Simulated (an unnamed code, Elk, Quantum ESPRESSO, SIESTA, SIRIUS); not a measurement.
## One calculation of CsPbCl3, 6 ways

```xyz
5
Lattice="5.6050 0.0000 0.0000 0.0000 5.6050 0.0000 0.0000 0.0000 5.6050" Properties=species:S:1:pos:R:3 pbc="T T T"
Pb    2.8025    2.8025    2.8025
Cs    0.0000    0.0000    0.0000
Cl    2.8025    0.0000    2.8025
Cl    0.0000    2.8025    2.8025
Cl    2.8025    2.8025    0.0000
```

Alike in all runs: task band structure; functional PBE; k mesh 5 × 5 × 5; occupations fermi-dirac, width 0.05 eV; no spin polarisation; no spin-orbit coupling. Pressure is positive in compression and, in plane waves, holds the error of the finite cutoff, which the unnamed code's Pulay term estimates and takes out. Gaps are the smaller of the mesh's and the band path's.

| program and potentials | plane-wave cutoff (eV) | notes | band gap (eV) | pressure (GPa) |
| --- | --- | --- | --- | --- |
| Elk, all-electron APW+lo | - | - | 1.95 | - |
| unnamed code, all-electron LAPW, scalar-relativistic | - | - | ? | ? |
| SIESTA, files PseudoDojo sr-pbe-0.4.1-standard, DZP (energy shift 0.003 Ry; two zetas on semicore shells; d shell added on Cs) | - | atomic basis | 1.92 | 2.12 |
| SIRIUS, all-electron FP-LAPW (Koelling-Harmon valence), apw+lo standard | - | - | 1.94 | - |
| unnamed code, PseudoDojo standard (PBE files) | 850 | - | 1.94 | 1.69 |
| Quantum ESPRESSO, SSSP 1.3 efficiency PBE | 748 | - | 1.94 | 1.71 |

Estimate from the other rows what the run with the unnamed code, all-electron LAPW, scalar-relativistic gave.

Band gap 1.93 eV; pressure 1.74 GPa. The other rows, which needn't bracket it: band gap 1.92 to 1.95; pressure 1.69 to 2.12.

Time and hardware: 6 timed runs behind this (inputs of 5 atoms), on 1 to 8 threads or MPI ranks of various AMD EPYC, Arm Neoverse and Intel Xeon processors. For example: PBE band structure in the unnamed code (2 runs), 9.2 to 19 s each on 2 to 4 threads. The times give a sense of scale. The hosts were shared, so the times are rough. The unnamed code was a development build. The version of Quantum ESPRESSO was 7.5.
